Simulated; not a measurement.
# YbAs (Fm-3m): convergence with wavefunction cutoff

Aim: find how far wavefunction cutoff must go before the results for YbAs settle, at r2SCAN. This setting moves, with any that are tied to it; all else stays.

Everything below comes from runs of the program. Logs are shortened: lines on timing, memory, paths and dates and some standing lists are left out, and cuts for length are marked.

### Step 1. The crystal as given

The structure is cubic, space group Fm-3m (No. 225). Conventional cell: a = 5.698 Å, b = 5.698 Å, c = 5.698 Å, α = 90.00°, β = 90.00°, γ = 90.00°. Yb (site symmetry m-3m) has 6 As at 2.85 Å as nearest neighbours. As (site symmetry m-3m) has 6 Yb at 2.85 Å as nearest neighbours.

### Step 2. With wavefunction cutoff 200 eV

The input, input.yaml:

```yaml
crystal:
  lattice:
    - [0.0, 2.849, 2.849]
    - [2.849, 0.0, 2.849]
    - [2.849, 2.849, 0.0]
  atoms:
    - { symbol: Yb, position: [0.0, 0.0, 0.0], spin: 1.0 }
    - { symbol: As, position: [0.5, 0.5, 0.5] }
hamiltonian:
  xc: r2scan
  pseudopotentials: { kind: paw }
magnetization:
  spin_polarized: true
kpoints:
  mp_grid: { grid: [7, 7, 7] }
scf:
  occupations: { method: gaussian, width: 0.05 }
output:
  forces: true
  stress: true
  eigenvalues: true
basis:
  ecutwfc: "200 eV"
```

Potentials or basis: built-in PAW.

Started as:

```sh
$ dft run input.yaml --threads 2 --pin off --max-ram 5632MiB --backend cpu --events-out ev --progress --plain --runs-dir out
```

Wall time 2.8 s (2 threads of Arm Neoverse V1, shared host); peak memory 0.33 GiB.

Results:

```yaml
Free_energy: -18658.4688 eV
Pressure: 16.0 GPa
Band_gap_on_the_k_mesh: none (metal or under the smearing width)
Net_moment: 0.00 μB per cell
Absolute_moment: 0.00 μB per cell
```

### Step 3. With wavefunction cutoff 250 eV

input.yaml, as its differences from that of step 2:

```diff
@@ -22,2 +22,2 @@
 basis:
-  ecutwfc: "200 eV"
+  ecutwfc: "250 eV"
```

Potentials or basis: built-in PAW.

Started as:

```sh
$ dft run input.yaml --threads 2 --pin off --max-ram 5632MiB --backend cpu --events-out ev --progress --plain --runs-dir out
```

Run time: 3.5 s. Hardware: 2 threads of Arm Neoverse V1, shared host; peak memory 0.37 GiB.

What came out:

```yaml
Free_energy: -18670.6812 eV
Pressure: 5.4 GPa
Band_gap_on_the_k_mesh: none (metal or under the smearing width)
Net_moment: 0.00 μB per cell
Absolute_moment: 0.00 μB per cell
```

### Step 4. With wavefunction cutoff 300 eV

input.yaml, as its differences from that of step 3:

```diff
@@ -22,2 +22,2 @@
 basis:
-  ecutwfc: "250 eV"
+  ecutwfc: "300 eV"
```

Started as:

```sh
$ dft run input.yaml --threads 2 --pin off --max-ram 5632MiB --backend cpu --events-out ev --progress --plain --runs-dir out
```

It took 3.6 s on 2 threads of Arm Neoverse V1, shared host; peak memory 0.38 GiB.

What came out:

| Property | Result |
| --- | --- |
| Free energy | -18672.9987 eV |
| Pressure | 3.0 GPa |
| Band gap on the k mesh | none (metal or under the smearing width) |
| Net moment | 0.00 μB per cell |
| Absolute moment | 0.00 μB per cell |

### Step 5. With wavefunction cutoff 350 eV

input.yaml, as its differences from that of step 4:

```diff
@@ -22,2 +22,2 @@
 basis:
-  ecutwfc: "300 eV"
+  ecutwfc: "350 eV"
```

Started as:

```sh
$ dft run input.yaml --threads 2 --pin off --max-ram 5632MiB --backend cpu --events-out ev --progress --plain --runs-dir out
```

Wall time 6.8 s (2 threads of Arm Neoverse V1, shared host); peak memory 0.42 GiB.

What came out:

* Free energy: -18673.1889 eV
* Pressure: 2.7 GPa
* Band gap on the k mesh: none (metal or under the smearing width)
* Net moment: 0.00 μB per cell
* Absolute moment: 0.00 μB per cell

### Step 6. With wavefunction cutoff 400 eV

input.yaml, as its differences from that of step 5:

```diff
@@ -22,2 +22,2 @@
 basis:
-  ecutwfc: "350 eV"
+  ecutwfc: "400 eV"
```

Potentials or basis: built-in PAW.

Started as:

```sh
$ dft run input.yaml --threads 2 --pin off --max-ram 5632MiB --backend cpu --events-out ev --progress --plain --runs-dir out
```

Wall time 6.8 s (2 threads of Arm Neoverse V1, shared host); peak memory 0.44 GiB.

The run converged. Its results:

```yaml
Free_energy: -18673.1986 eV
Pressure: 2.7 GPa
Band_gap_on_the_k_mesh: none (metal or under the smearing width)
Net_moment: 0.00 μB per cell
Absolute_moment: 0.00 μB per cell
```

### Step 7. With wavefunction cutoff 450 eV

input.yaml, as its differences from that of step 6:

```diff
@@ -22,2 +22,2 @@
 basis:
-  ecutwfc: "400 eV"
+  ecutwfc: "450 eV"
```

Started as:

```sh
$ dft run input.yaml --threads 2 --pin off --max-ram 5632MiB --backend cpu --events-out ev --progress --plain --runs-dir out
```

Run time: 7.8 s. Hardware: 2 threads of Arm Neoverse V1, shared host; peak memory 0.47 GiB.

The run converged. Its results:

| Property | Result |
| --- | --- |
| Free energy | -18673.2005 eV |
| Pressure | 2.7 GPa |
| Band gap on the k mesh | none (metal or under the smearing width) |
| Net moment | 0.00 μB per cell |
| Absolute moment | 0.00 μB per cell |

### Step 8. With wavefunction cutoff 500 eV

input.yaml, as its differences from that of step 7:

```diff
@@ -22,2 +22,2 @@
 basis:
-  ecutwfc: "450 eV"
+  ecutwfc: "500 eV"
```

Started as:

```sh
$ dft run input.yaml --threads 2 --pin off --max-ram 5632MiB --backend cpu --events-out ev --progress --plain --runs-dir out
```

Wall time 8.6 s (2 threads of Arm Neoverse V1, shared host); peak memory 0.48 GiB.

Results (log left out):

| Item | Value |
| --- | --- |
| Free energy | -18673.2016 eV |
| Pressure | 2.7 GPa |
| Band gap on the k mesh | none (metal or under the smearing width) |
| Net moment | 0.00 μB per cell |
| Absolute moment | 0.00 μB per cell |

### Step 9. With wavefunction cutoff 600 eV

input.yaml, as its differences from that of step 8:

```diff
@@ -22,2 +22,2 @@
 basis:
-  ecutwfc: "500 eV"
+  ecutwfc: "600 eV"
```

Potentials or basis: built-in PAW.

Started as:

```sh
$ dft run input.yaml --threads 2 --pin off --max-ram 5632MiB --backend cpu --events-out ev --progress --plain --runs-dir out
```

Wall time 15 s (2 threads of Arm Neoverse V1, shared host); peak memory 0.59 GiB.

The run converged. Its results:

```
Free energy            : -18673.2024 eV
Pressure               : 2.7 GPa
Band gap on the k mesh : none (metal or under the smearing width)
Net moment             : 0.00 μB per cell
Absolute moment        : 0.00 μB per cell
```

### Step 10. With wavefunction cutoff 800 eV

input.yaml, as its differences from that of step 9:

```diff
@@ -22,2 +22,2 @@
 basis:
-  ecutwfc: "600 eV"
+  ecutwfc: "800 eV"
```

Potentials or basis: built-in PAW.

Started as:

```sh
$ dft run input.yaml --threads 2 --pin off --max-ram 5632MiB --backend cpu --events-out ev --progress --plain --runs-dir out
```

The program printed:

```text
Warning: where an SCF of this run starts from atoms to list the orders of its open shells, Yb (site 0, from 0) starts with 0.44 μB on its 4f shell and 0.44 μB on its 5d shell, in the place of the 1.00 μB that the deck gives it: its open shells can hold no more by Hund's first rule. To start from spheres of the given moment, type scf.initial_density.shell_occupations: []
Warning: RAYON_NUM_THREADS=2 ignored (pool sized by the plan → 2); use --threads N
Engine: dft, aarch64-unknown-linux-gnu
Pseudopotentials: kind: paw
Pseudopotential: Yb, paw, valence charge 24, recommended cutoff 500 eV (meta_gga), Yb.paw
Pseudopotential: As, paw, valence charge 15, recommended cutoff 500 eV (meta_gga), As.paw
Functional definition: r2SCAN
  parameter k0 = 0.174
  parameter k1 = 0.065
  parameter a1 = 4.9479
  exchange = r2scan_x(k0 = k0, k1 = k1, a1 = a1)
  correlation = r2scan_c
Crystal: 2 atoms, lattice volume = 46.250 Å³
Basis set: ecut = 800 eV, 2421 PW (Γ), exchange–correlation on 160×160×160 points (64 copies of the dense FFT grid, shifted against one another)
Bands: 24, of which v1, the nominal top of the filled ones, is band 20 counted from 1 (19 counted from 0)
Symmetry: 48 space group operations
Space group: Fm-3m (ITA 225), of the structure as read, at distance tolerance 3.6e-5 Å
Magnetic group: BNS 225.116 (UNI 1618), of the structure as read, at distance tolerance 3.6e-5 Å
k-points: 20 of 343
Non-local potential: Yb, projectors of the file, l = 0: 3, l = 1: 2, l = 2: 2, l = 3: 3
Non-local potential: As, projectors of the file, l = 0: 2, l = 1: 2, l = 2: 3, l = 3: 1
PAW form: soft (Blöchl's): semilocal exchange-correlation on the pseudo side does not see the compensation charge
PAW frozen core: Yb, regenerated for the run's functional (the file was generated under x = pbe(κ = 0.804, μ = 0.2195149727645171), c = pbe(β = 0.06672455060314922))
PAW frozen core: As, regenerated for the run's functional (the file was generated under x = pbe(κ = 0.804, μ = 0.2195149727645171), c = pbe(β = 0.06672455060314922))
PAW one-centre angular grid: Yb, 2702 points (default); XC on 160 Gauss nodes
PAW one-centre angular grid: As, 590 points (default); XC on 160 Gauss nodes
Initial density: superposition of atomic densities (chi_scale 0.1, normalization cell)
Starting moments: Σ|m| = 1 μB on 1 of 2 sites
Initial wavefunctions: pseudopotential atomic-orbital guess
Functional: x = r2scan, c = r2scan; τ floored in thin density (d = 2e-4 eV/Å³)
iter 1 solved again at ethr=2.26e-3 eV; its pass at ethr=3.10e-3 eV (dr2=8.81e-1 eV) is discarded
SCF iter   1: F=—  HF=-18673.055530 eV  |F-HF|=—  |Δ(HF+E_count)|=         —  Δρ=2.90e-2 (↑2.90e-2 ↓1.52e-2)  dr2=9.04e-1  dr2_τ=5.30e-3  dr2_m=6.82e-2  M=0.374 μB ∫|m|=0.374 μB  β_m=0.52  ethr=2.26e-3  ⟨swp⟩=2.8  Hψ=6076  notcnv=0
Mixer restart at iter 1: flushing history
preconditioner: auto → Kerker (q_TF=auto, 2.652 Å⁻¹)  [metal: Δε(μ)=0.022 eV  Ē_g=11.713 eV  σ=0.050 eV  W_gap=0.24  n_scr=14 (ndim 8)  ℏωp=28.4 eV  f_vac=0.000  D(μ)=5.05/eV (n_scr^D=64)]
spin=Collinear: Kerker preconditioning applied to the charge; magnetization (m = ρ↑ − ρ↓) channel mixes plain (no charge-response kernel on spin).
[... 23 lines left out ...]
WARN: the starting moments were not kept: the SCF closed with an absolute magnetisation of 8.5e-6 μB, where they sum to 1 μB in size (1 site). That is at most 0.1 of that sum. Measured as dr2_m measures the in/out step, that magnetisation stands 3.6e-11 eV from none, at or under the dr2_threshold of 1.0e-7 eV: it is no larger than a step whose dr2_m would equal this threshold. The system may hold no moment; this SCF shows only that its start led to no more than that. To try another start: raise the starting moments (crystal.atoms[].spin, magnetization.per_species, magnetization.initial_magnetization, or on a non-collinear deck that types none of these the spinor_matrix: blocks that start its atoms; where the total moment is fixed, keep their sum and leave initial_magnetization as it is; typed ones take the place of any that the run laid by itself, positive ones on a crystal's lanthanoids without a Hubbard term where scf.initial_density.shell_occupations: [] is typed) or, if the notice of its spin-set hold's release reads "site moments contracting" or "site moments show no strong build", lengthen the hold (scf.mixing.spin_hold: { on: { confirm: 4 } }). Each may lead to a state that holds a moment. A second SCF, from the converged charge density, with the starting moments and any scf.initial_density.shell_occupations laid on it anew, would have followed, and was not run: the deck does not ask for one (magnetization.retry_lost_moments is false, the default). To let it run, set magnetization.retry_lost_moments: true and run the deck again, where that key's refused combinations let it; where memory then withholds it, that run's warning says so.
this state was not tested for a lower state beside it, because the mixer in use, unlike msr1, does not test its closes by its own steps (another_mixer; see scf.mixing.algorithm and scf.lower_state_search)
SCF converged after 21 iterations
Magnetization: 0.0000 μB (19.5000 up, 19.5000 down)
Absolute magnetization: 0.0000 μB (∫|ρ↑−ρ↓|, with the PAW one-centre terms)
Spin contamination: 0.0000 ħ² per cell (⟨S²⟩ above its minimum at these occupations)
Per-site moments (μB) at R_I (Å): [(4.707771842253072e-6, 1.1752125), (-2.557435319529409e-6, 1.1752125)]
Free energy (F): -18673.203253 eV
Harris-Foulkes:  -18673.203253 eV  (|F-HF|=5.15e-8)
Internal energy: -18673.201701 eV  (E = F + TS)
E sigma→0 (E₀):  -18673.202477 eV
Entropy (-TS):   -0.001552 eV (-0.776 meV/atom)
Fermi energy:    12.238725 eV
--- Per-component energies (eV) ---
  E_band       = -155.888604
  E_kinetic    = 469.229730
  E_local      = -7312.408988  (includes V_loc(G=0)·N_el)
  E_nonlocal   = -145.735425
  E_hartree    = 3388.293195
  E_xc         = -240.840623
  E_vxc        = -321.387055  (∫ρ·V_xc dr)
  E_paw        = -9199.295345  (= ΣΔE_a)
  E_vpaw       = 359.169041  (= ΣTr[D̂ρ^β])
  E_aug_tail   = -0.000003  (compensation charges beyond the density's cutoff)
  E_vtau       = 18.676542  (kinetic-family band-sum trace: ∫τ·v_τ [+ j·A + Jᵃ·Aᵃ] dr)
  E_ewald      = -5631.836041
  E_core_change = -0.608201  (= ΣΔE_core)
  E_smearing   = -0.001552  (= −TS)
  E_closure    = -0.000000  (closes the sum)
  Σ components = -18673.203253   (vs F -18673.203253, Δ=0.00e0)
--- Forces (eV/Å), atoms counted from 1 ---
  atom   1  Yb    -0.00000000     0.00000000     0.00000000
  atom   2  As     0.00000000    -0.00000000    -0.00000000
  max |Σ_I F_I| component: 3.02e-30 eV/Å
--- Stress (GPa, compression-positive) ---
        2.685104      -0.000000      -0.000000
        0.000000       2.685104       0.000000
       -0.000000      -0.000000       2.685104
  P = ⅓ Tr σ = 2.6851 GPa (26.851 kbar)
--- Band table (eV; the first three rows and the last of 40) ---
  k-point 0 ↑: bands = ["-40.3950", "-22.4859", "-22.4859", "-22.4702", "-22.4702", "-22.4702", "-11.9306", "-11.9306", "-11.9306", "0.9574", "11.4897", "11.4897", "11.4897", "11.8808", "11.8808", "11.8808", "11.8817", "13.7656", "13.7656", "13.7656", "15.4160", "15.4160", "15.4160", "16.4019"]
  k-point 1 ↑: bands = ["-40.3940", "-22.4861", "-22.4861", "-22.4701", "-22.4700", "-22.4700", "-11.9688", "-11.9324", "-11.9324", "1.2131", "11.1309", "11.4504", "11.4504", "11.8667", "11.8667", "11.8813", "11.8854", "12.5099", "12.9696", "12.9696", "15.7738", "15.8638", "15.8638", "17.5832"]
  k-point 2 ↑: bands = ["-40.3916", "-22.4867", "-22.4867", "-22.4700", "-22.4695", "-22.4695", "-12.0529", "-11.9365", "-11.9365", "1.8700", "9.5743", "11.2627", "11.2627", "11.8393", "11.8393", "11.8776", "11.8825", "11.9731", "12.1409", "12.1409", "16.1692", "16.8750", "16.8750", "19.7958"]
  k-point 19 ↓: bands = ["-40.3879", "-22.4864", "-22.4851", "-22.4698", "-22.4692", "-22.4683", "-12.0456", "-12.0425", "-11.9821", "2.4718", "9.7536", "10.1545", "10.7880", "11.8317", "11.8417", "11.8471", "11.8514", "11.8703", "11.9493", "11.9992", "16.1598", "17.5851", "18.0591", "19.4636"]
```

Wall time 16 s (2 threads of Arm Neoverse V1, shared host); peak memory 0.72 GiB.

Results:

```
Free energy            : -18673.2033 eV
Pressure               : 2.7 GPa
Band gap on the k mesh : none (metal or under the smearing width)
Net moment             : 0.00 μB per cell
Absolute moment        : 0.00 μB per cell
```

### Step 11. The series at a glance

```
wavefunction cutoff  energy less the tightest run, at zero smearing (meV/atom)  pressure (GPa)  SCF cycles  CPU time (s)  peak memory (GiB)
             200 eV                                                    7367.04           15.98          20           5.2               0.33
             250 eV                                                    1260.89            5.41          19           6.6               0.37
             300 eV                                                     102.22            3.05          18           6.8               0.38
             350 eV                                                       7.16            2.70          23            13               0.42
             400 eV                                                       2.33            2.68          21            13               0.44
             450 eV                                                       1.37            2.68          22            15               0.47
             500 eV                                                       0.85            2.69          22            16               0.48
             600 eV                                                       0.44            2.69          23            28               0.59
             800 eV                                                       0.00            2.69          21            31               0.72
```

Against the tightest run, the energy stays within 1 meV/atom from 500 eV on; the pressure stays within 0.1 GPa from 350 eV on. The tightest run that finished is the yardstick and may itself not be fully converged.

Caveats: the magnetic or orbital state may not be the lowest; spin-orbit coupling is left out, which moves the levels of the heavy elements; without U or exact exchange the f levels are misplaced, which can close gaps and shift moments and volumes; the PAW data sets come from PBE, with cores solved anew for the run's functional, which leaves a small shift of forces and pressure; the starting moments weren't kept.
